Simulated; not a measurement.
## HgH₂SO₅: field gradients at two levels of theory

Cell: a Materials Project structure (computed, not necessarily an observed phase), taken as it stands.

Space group Pna2_1 (No. 33); a = 8.0535, b = 9.1350, c = 5.5531 Å.

```csv
site,Wyckoff,site symmetry,x,y,z
Hg,4a,1,0.3674,0.7074,0.7512
H5,4a,1,0.3002,0.0063,0.7515
H9,4a,1,0.4707,0.9870,0.8871
S,4a,1,0.4075,0.3586,0.7500
O17,4a,1,0.3809,0.2667,0.5294
O18,4a,1,0.8806,0.2336,0.9702
O25,4a,1,0.2776,0.4800,0.7501
O29,4a,1,0.4075,0.9544,0.7444
O33,4a,1,0.5755,0.4202,0.7501
```

One atom of each set is listed.

First run. Level of theory: DFT, PBE, plane waves and PAW, scalar-relativistic, 420 eV cutoff, Γ-centred 3×3×5 k-points, Fermi–Dirac smearing 0.02 eV.

| site | V_zz (10²¹ V/m²) | η |
| --- | --- | --- |
| Hg | -22.3 | 0.29 |
| H5 | 3.46 | 0.11 |
| H9 | 3.54 | 0.10 |
| S | 1.23 | 0.79 |
| O17 | 13.72 | 0.35 |
| O18 | 13.67 | 0.33 |
| O25 | 14.34 | 0.66 |
| O29 | -12.34 | 0.71 |
| O33 | 13.25 | 0.00 |

Second run. The same atoms and settings, except that the functional is r2SCAN and the cutoff is 500 eV.

(1) What does the second run give?

Answers

(1) 

```
site    V_zz     η  change of V_zz
  Hg   -26.6  0.27           -4.32
  H5    3.38  0.11           -0.08
  H9    3.45  0.10           -0.09
   S    1.31  0.83           +0.08
 O17   14.22  0.31           +0.50
 O18   14.17  0.29           +0.50
 O25   14.75  0.62           +0.41
 O29  -12.72  0.72           -0.38
 O33   13.57  0.01           +0.32
```

The largest change of V_zz is on Hg, from -22.3 to -26.6. In per cent, |V_zz| changes by +19 on Hg, -2 on H, +6 on S, +2 to +4 on O (all sites that start above 0.5).

Spin–orbit coupling is left out, which by the program's warning shifts gradients at and beside heavy atoms such as Hg by some per cent, and by up to a factor of two. The lattice is static: at room temperature water may turn and average the couplings of its hydrogen.
For the first run: The largest force is 0.5 eV/Å, so the atoms aren't at the calculated equilibrium and relaxing them would move these values.
For the second run: At this cell the principal stresses reach 5 GPa in size with r2SCAN, which can matter for small gradients. The largest force is 0.6 eV/Å, so the atoms aren't at the calculated equilibrium and relaxing them would move these values.

Timing: of two timed runs behind this (inputs of 36 atoms), the shorter needed 2.8 min of wall time and the longer 4.8 min, on one thread of Arm Neoverse V1. Launch command: `dft run input.yaml --threads 1 --pin off --max-ram 2560MiB --backend cpu --events-out ev --progress --plain --runs-dir out`. The hosts were shared, and the program was a development build.
